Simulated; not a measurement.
Is this MnIr structure a true minimum?

It was relaxed at this level from a cell as deposited in COD.

All numbers below come from DFT PBE, scalar-relativistic, plane waves, PAW. Cutoff 420 eV; k points 20×20×16 on the computed 2-atom cell (Γ-centred); Gaussian smearing, width 0.10 eV; collinear spin from starting moments 3.1 0.0 μB.

The cell below (2 atoms, space group P4/mmm (No. 123)) is relaxed within its symmetry.

```xyz
2
Lattice="2.7822 0.0000 0.0000 0.0000 2.7822 0.0000 0.0000 0.0000 3.5247" Properties=species:S:1:pos:R:3 pbc="T T T"
Mn    1.3911    1.3911    1.7623
Ir    0.0000    0.0000    0.0000
```

For the test a repeat of it with 8 atoms (edges 2.78, 5.56, 7.05 Å) was strained at random (σ = 1.5 % a component), the atoms were moved at random (σ = 0.15 Å), and all was relaxed again on a coarse 8×4×4 mesh (in the run’s order of axes) with 0.20 eV smearing, with no symmetry imposed.

These runs have no spin–orbit coupling, which can matter for Ir. The magnetic state reached may not be the lowest.

Question: What happens?

Answer: It returns, within 1 meV/atom of the unmoved cell on that mesh and with the same symmetry when read at 0.1 Å. So it is stable against the distortions that fit this cell and that this random move excites. Modes that don't fit the cell aren't tested.

Wall-clock times, where recorded: PBE single point (8 atoms), 35 s; PBE cell relaxation (2 runs, 2 to 8 atoms), 3.4 to 7.1 min each. They ran on one thread of Intel Xeon 6975P-C (Granite Rapids). The times give a sense of scale, and aren't a controlled comparison. The hosts were shared, and the program was a development build.
